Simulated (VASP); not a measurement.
A run of VASP 6.6.1 is set up as follows.

Contents of INCAR:

```
SYSTEM = Cd2TeSe
  PREC = Accurate
  ENCUT = 520
  EDIFF = 1E-6
  ISMEAR = 0
  SIGMA = 0.1
  LREAL = .FALSE.
  LASPH = .TRUE.
  NELM = 100
  ALGO = Normal
  ISIF = 2
  LWAVE = .FALSE.
  LCHARG = .FALSE.
  GGA = PE
  NBANDS = 26
```

File KPOINTS:

```
Automatic mesh
0
G
  4 4 4
  0 0 0
```

POSCAR

```
Cd2TeSe
1.0
    4.4998524900      0.0000000000      0.0000000000
    0.0000000000      4.4998524900      0.0000000000
    0.0000000000      0.0000000000      6.3264333400
Cd Te Se
2 1 1
Direct
    0.5000000000      0.0000000000      0.7676849000
    0.0000000000      0.5000000000      0.2323151000
    0.0000000000      0.0000000000      0.5000000000
    0.5000000000      0.5000000000      0.0000000000
```

Potentials or basis: VASP PAW PBE potentials, release 64 (Cd, Te, Se).

Launch:

```bash
$ cat potpaw_PBE.64/Cd/POTCAR potpaw_PBE.64/Te/POTCAR potpaw_PBE.64/Se/POTCAR > POTCAR
$ mpirun -np 1 vasp_std > vasp.out
```

What does it give for the largest force?

0.024 eV/Å.

Estimate the pressure.

1.4 GPa.

Forces on the atoms (eV/Å):
```
Cd   0.000  0.000 -0.024
Cd   0.000  0.000  0.024
Te   0.000  0.000  0.000
Se   0.000  0.000  0.000
```

Cost: the PBE single point behind this (4 atoms in its input) needed 50 s of wall time on one MPI rank of Intel Xeon Platinum 8488C (Sapphire Rapids). The host was shared with other jobs, which can slow a run.
